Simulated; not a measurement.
A 4-atom cell of Cs₂O₂ (Immm) from a materials database at its r2SCAN geometry, run at 2 levels of theory. No magnetic order and no zero-point or thermal motion.

The LDA input:
```yaml
crystal:
  lattice:
    - [-2.1579541537, 3.2278746093, 3.7741586344]
    - [2.1579541537, -3.2278746093, 3.7741586344]
    - [2.1579541537, 3.2278746093, -3.7741586344]
  atoms:
    - { symbol: Cs, position: [0.254145365, 0.254145365, 0.0] }
    - { symbol: Cs, position: [0.745854635, 0.745854635, 0.0] }
    - { symbol: O, position: [0.6159206114, 0.0, 0.6159206114] }
    - { symbol: O, position: [0.3840793886, 0.0, 0.3840793886] }
kpoints:
  mp_grid: { grid: [8, 8, 8] }
  band_path:
    path:
      - [0.0, 0.0, 0.0]
      - [0.5, 0.5, -0.5]
      - [0.3317304962, 0.6682695038, -0.3317304962]
      - [-0.3317304962, 0.3317304962, 0.3317304962]
      - [0.4328660228, -0.4328660228, 0.4328660228]
      - [0.5671339772, 0.4328660228, -0.4328660228]
      - [0.0, 0.5, 0.0]
      - [0.25, 0.25, 0.25]
      - [0.5, 0.0, 0.0]
      - [-0.098958, 0.098958, -0.098958]
      - [0.0865732046, -0.0865732046, 0.0865732046]
    npoints: 1
hamiltonian:
  xc: lda
scf:
  occupations: { method: fixed }
  n_extra_bands: 5
output:
  forces: true
  stress: true
  eigenvalues: true
```

Main results, then, where recorded, the levels near the gap in eV from the Fermi energy (columns number the bands from 0), one row a point of the path (Γ, X, F₂, Σ₀, Y₀, U₀, R, W, S, Γ–Y₀ (0.23), Γ–Y₀ (0.20)):
```
Crystal: 4 atoms, lattice volume = 105.157 Å³
Symmetry: 8 space group operations
Space group: Immm (ITA 71)
```
```
Basis set: ecut = 420 eV, 2025 PW (Γ)
Bands: 20, of which v1, the nominal top of the filled ones, is band 15 counted from 1 (14 counted from 0)
k-points: 95 of 512
Free energy (F): -12119.665231 eV
Fermi energy:    6.389403 eV
--- Forces (eV/Å), atoms counted from 1 ---
  atom   1  Cs      0.00000      0.00000      0.15940
  atom   2  Cs      0.00000      0.00000    -0.15940
  atom   3  O       0.00000    -0.57504      0.00000
  atom   4  O       0.00000      0.57504      0.00000
--- Stress (GPa, compression-positive) ---
       -2.707882       0.000000       0.000000
        0.000000      -3.774304       0.000000
        0.000000       0.000000      -3.140727
  P = ⅓ Tr σ = -3.2076 GPa (-32.076 kbar)
```
```tsv
band_11	band_12	band_13	band_14	band_15	band_16	band_17
-3.933	-3.892	-0.711	0.000	1.605	2.058	2.786
-4.090	-3.610	-0.623	-0.442	1.883	3.493	3.584
-3.586	-3.543	-0.641	-0.610	2.489	3.549	4.199
-3.586	-3.543	-0.641	-0.610	2.489	3.549	4.199
-4.046	-3.625	-0.624	-0.446	1.923	3.235	3.663
-4.046	-3.625	-0.624	-0.446	1.923	3.235	3.663
-3.532	-3.413	-0.791	-0.393	2.631	3.391	4.808
-3.574	-3.435	-0.827	-0.655	3.049	3.123	3.442
-3.904	-3.732	-0.529	-0.445	2.330	3.605	3.788
-3.904	-3.872	-0.665	-0.090	1.510	2.599	3.016
-3.911	-3.876	-0.675	-0.070	1.511	2.500	2.961
```

With LDA the valence top lies at Γ and the conduction bottom at Γ–Y₀ (0.23 of the way from Γ), 1.51 eV higher; the smallest vertical gap, at Γ–Y₀ (0.20 of the way from Γ), is 1.58 eV.

PBE+SOC. Against the first input these blocks differ (the band path and keys that only write files left aside):
```yaml
hamiltonian:
  xc: pbe
scf:
  occupations: { method: fixed }
  n_extra_bands: 10
magnetization:
  noncollinear: true
  spin_orbit: true
```

```
Basis set: ecut = 420 eV, 2025 PW (Γ)
Bands: 40, of which v1, the nominal top of the filled ones, is band 30 counted from 1 (29 counted from 0)
k-points: 95 of 512
Free energy (F): -12483.967387 eV
Fermi energy:    6.792822 eV
--- Forces (eV/Å), atoms counted from 1 ---
  atom   1  Cs      0.00000      0.00000    -0.00552
  atom   2  Cs      0.00000      0.00000      0.00552
  atom   3  O       0.00000      0.17430      0.00000
  atom   4  O       0.00000    -0.17430      0.00000
--- Stress (GPa, compression-positive) ---
        1.037378       0.000000       0.000000
        0.000000       1.421308       0.000000
        0.000000       0.000000       0.975458
  P = ⅓ Tr σ = 1.1447 GPa (11.447 kbar)
```
```tsv
band_22	band_23	band_24	band_25	band_26	band_27	band_28	band_29	band_30	band_31	band_32	band_33	band_34	band_35
-3.925	-3.925	-3.808	-3.808	-0.688	-0.688	0.000	0.000	1.879	1.879	2.193	2.193	2.907	2.907
-4.027	-4.027	-3.575	-3.575	-0.604	-0.604	-0.426	-0.426	2.081	2.081	3.687	3.687	3.742	3.742
-3.580	-3.580	-3.483	-3.483	-0.624	-0.624	-0.584	-0.584	2.677	2.677	3.697	3.697	4.319	4.319
-3.580	-3.580	-3.483	-3.483	-0.624	-0.624	-0.584	-0.584	2.677	2.677	3.697	3.697	4.319	4.319
-3.987	-3.987	-3.589	-3.589	-0.604	-0.604	-0.430	-0.430	2.123	2.123	3.399	3.399	3.855	3.855
-3.987	-3.987	-3.589	-3.589	-0.604	-0.604	-0.430	-0.430	2.123	2.123	3.399	3.399	3.855	3.855
-3.534	-3.534	-3.360	-3.360	-0.763	-0.763	-0.381	-0.381	2.826	2.826	3.535	3.535	4.916	4.916
-3.559	-3.559	-3.388	-3.388	-0.792	-0.792	-0.628	-0.628	3.181	3.181	3.292	3.292	3.573	3.573
-3.866	-3.866	-3.685	-3.685	-0.513	-0.513	-0.425	-0.425	2.543	2.543	3.762	3.762	3.927	3.927
-3.899	-3.899	-3.787	-3.787	-0.644	-0.644	-0.087	-0.087	1.753	1.753	2.753	2.753	3.147	3.147
-3.905	-3.905	-3.791	-3.791	-0.654	-0.654	-0.067	-0.067	1.755	1.755	2.657	2.657	3.087	3.087
```

With PBE+SOC the valence top lies at Γ and the conduction bottom at Γ–Y₀ (0.23 of the way from Γ), 1.75 eV higher; the smallest vertical gap, at Γ–Y₀ (0.20 of the way from Γ), is 1.82 eV. The mean pressure at these positions is +1.14 GPa, compression counted positive.

Totals of different functionals, or with and without spin-orbit coupling, can't be compared.

Only the levels marked +SOC include spin-orbit coupling.

Time and hardware: 5 timed runs behind this (inputs of 4 atoms) took 7 to 48 s of wall time each (median 16 s), on 2 threads of Arm Neoverse V2. For example: LDA single point, 7 s; PBE band structure, 7.9 s; PBE relaxation, 16 s; r2SCAN relaxation, 30 s. Launch command: `dft run input.yaml --threads 2 --pin off --max-ram 2211MiB --backend cpu --events-out ev --progress --plain --runs-dir out`. Each time covers all that its run computed. The hosts were shared, so the times are rough. The program was a development build.
